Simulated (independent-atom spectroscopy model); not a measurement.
Simulated microprobe data: single-scattering Monte Carlo (8000 tracks, Dirac elastic cross sections, Joy-Luo stopping), k-ratios against notional pure-element standards, absorption on the way out, no fluorescence or Coster-Kronig feeding. H to Be give no line.

Question: At 15 keV and take-off angle 40° a compound of density 6.628 g/cm³ gives the k-ratios In Lα 0.480, Te Lα 0.477. It holds only these elements. What is its simplest formula?

Answer: The composition follows by iterating the matrix correction: InTe, with mass fractions In 47.4 %, Te 52.6 %. The matrix corrections, mass fraction over k-ratio, are In 0.99, Te 1.10; the escaping fractions of the generated X-rays are In 0.88, Te 0.85.

Run: 0.48 s of CPU time on 1 thread of Intel(R) Xeon(R) Processor @ 2.60GHz (shared host), peak memory 0.87 GiB. The time includes the standards where they had not yet been cached.
